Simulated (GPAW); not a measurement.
**Moving the functional in MgS3**

The structure is orthorhombic, space group Pmm2 (No. 25). The conventional cell has a = 4.231 Å, b = 4.830 Å, c = 3.664 Å, α = 90.00°, β = 90.00°, γ = 90.00°. S (site symmetry mm2) has 2 S at 2.44 Å and 2 Mg at 2.69 Å as nearest neighbours. Around S (site symmetry mm2) lie 2 S at 2.25 Å and 2 Mg at 2.56 Å. S (site symmetry mm2) is surrounded by 4 S at 2.25 to 2.44 Å. Around Mg (site symmetry mm2) lie 6 S at 2.56 to 2.91 Å.

The cell comes from a database or a generator and needn't be the stable form of this composition.

Kept alike: task band structure; k mesh 5 × 5 × 6; occupations fermi-dirac, width 0.05 eV; no spin polarisation. Program: GPAW, potentials by row: the program's PAW data sets (release 1.2.1) made for this functional (LDA); PAW data sets generated for this functional (PBEsol); GPAW PAW data sets (gpaw-data 1.2.1) (r2SCAN on files made for PBE), cutoff 800 eV. The mesh is that of the run's cell of 4 atoms. No spin-orbit coupling.

| run | pressure (GPa) |
| --- | --- |
| A | -0.97 |
| B | 0.70 |
| C | -2.68 |

Pressure is positive in compression; the values hold the error of the finite cutoff, so their zero can differ a little from the energy's minimum. For a metal such a mesh leaves the last digits unconverged.

Task: The runs differ in the functional (and the potentials named above) alone: LDA; PBEsol; r2SCAN. Which run is which?

Result: Run A is PBEsol; run B is r2SCAN; run C is LDA. The pressure runs from -2.68 (LDA) to 0.70 GPa (r2SCAN).

Wall-clock times with 4 atoms in the input: LDA band structure, 2.4 min on one thread of Arm Neoverse V1; PBEsol band structure, 2.5 min on one thread of Arm Neoverse V1; r2SCAN band structure, 6.4 min on one thread of Arm Neoverse V2. The times give a sense of scale, and aren't a controlled comparison. The hosts were shared with other jobs, which can slow a run.
